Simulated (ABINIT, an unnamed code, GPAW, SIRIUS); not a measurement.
## MoPt: 4 runs at one level of theory

```
Pt Mo
1.0
     2.82147    0.00000    0.00000
    -1.41074    2.44347    0.00000
     0.00000    0.00000    4.52709
Pt Mo
1 1
Cartesian
  0.0150 1.6379 2.2794
  1.4444 0.8088 0.0595
```

The cell comes from a database or a generator and needn't be the stable form of this composition.

Atoms were shifted at random by some hundredths of an Å from the given cell, which wasn't relaxed again for these runs.

Alike in all runs: task single point; functional PBEsol; k mesh 11 × 11 × 6; occupations fermi-dirac, width 0.05 eV; no spin polarisation; no spin-orbit coupling. Pressure is positive in compression and, in plane waves, holds the error of the finite cutoff.

```json
{"program and potentials": "unnamed code, all-electron LAPW, scalar-relativistic", "plane-wave cutoff (eV)": "-", "notes": "-", "pressure (GPa)": "-10.61", "largest force (eV/Å)": "0.413"}
{"program and potentials": "ABINIT, PseudoDojo NC SR PBEsol v0.4.1 standard", "plane-wave cutoff (eV)": "1143", "notes": "16 valence electrons an atom on average", "pressure (GPa)": "-10.68", "largest force (eV/Å)": "0.413"}
{"program and potentials": "SIRIUS, PseudoDojo 0.4.1 PBEsol standard (scalar relativistic)", "plane-wave cutoff (eV)": "1152", "notes": "16 valence electrons an atom on average", "pressure (GPa)": "-10.68", "largest force (eV/Å)": "0.413"}
{"program and potentials": "GPAW, PAW data sets generated for this functional", "plane-wave cutoff (eV)": "600", "notes": "15 valence electrons an atom on average", "pressure (GPa)": "-10.92", "largest force (eV/Å)": "0.409"}
```

Force on atom 1 (Pt), eV/Å:

```
                                        program and potentials      x       y      z
               unnamed, all-electron LAPW, scalar-relativistic  0.092  -0.071  0.396
               ABINIT, PseudoDojo NC SR PBEsol v0.4.1 standard  0.092  -0.071  0.397
SIRIUS, PseudoDojo 0.4.1 PBEsol standard (scalar relativistic)  0.092  -0.071  0.397
             GPAW, PAW data sets generated for this functional  0.090  -0.070  0.392
```

The pressure spans -10.92 (GPAW, PAW data sets generated for this functional) to -10.61 GPa (unnamed code, all-electron LAPW, scalar-relativistic), with all-electron results at -10.61. The cell lies far from this level's equilibrium.

Differences between rows come from potentials, basis sets and numerical settings, since the functional is the same but for its coding. Runs on potential files found faulty are left out.

Wall time with 2 atoms in the input: PBEsol single point in the unnamed code, 4.3 min, on one thread of AMD EPYC 7R13 (Zen 3) or Arm Neoverse V2. The hosts were shared with other jobs. The unnamed code was a development build.
